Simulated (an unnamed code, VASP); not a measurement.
**GaP in VASP and in the unnamed code**

```xyz
2
Lattice="0.0000 2.7252 2.7252 2.7252 0.0000 2.7252 2.7252 2.7252 0.0000" Properties=species:S:1:pos:R:3 pbc="T T T"
Ga    0.0000    0.0000    0.0000
P     4.0879    4.0879    4.0879
```

Alike in both runs: task relaxation of cell and atoms; functional PBE; k mesh 8 × 8 × 8; occupations fermi-dirac, width 0.05 eV; no spin polarisation.

```csv
,VASP,unnamed code
version,VASP 6.6.1,unnamed code
potentials or method,"VASP PAW PBE potentials, release 54 (Ga, P)",unnamed-code PAW
plane-wave cutoff (eV),580,420
valence electrons in the cell,8,18
```

```tsv
	VASP	unnamed code	unnamed code less VASP
gap on the k mesh at the Fermi level, each at its own relaxed structure (eV)	1.52	1.58	+0.066
relaxed volume (Å³/atom)	21.18	20.85	-0.326
relaxed cell length with the largest relative difference (Å)	3.913	3.893	-0.0202
energy change over the relaxation (meV/atom)	-11	-5	+6.4
```

The two sets of potentials don't hold the same shells in valence.

Caveats: the plane-wave basis is chosen anew once the cell has moved, so the energies of steps on either side of that aren't comparable (unnamed code). A k mesh can miss the band edges. PBE usually gives volumes a little too large and moduli too small. Expect the measured gap to be larger: semilocal functionals such as PBE lack the derivative discontinuity.

Time and hardware:

- unnamed code: 18 s of wall time on 2 threads of an Intel Xeon at 2.5 GHz (Skylake/Cascade Lake), started by `dft run input.yaml --threads 2 --pin off --max-ram 5632MiB --backend cpu --events-out ev --progress --plain --runs-dir out`.

Each time is that of a single run on a shared host, so it is rough. The unnamed code's time covers its whole relaxation, of 4 steps. The unnamed code was a development build.
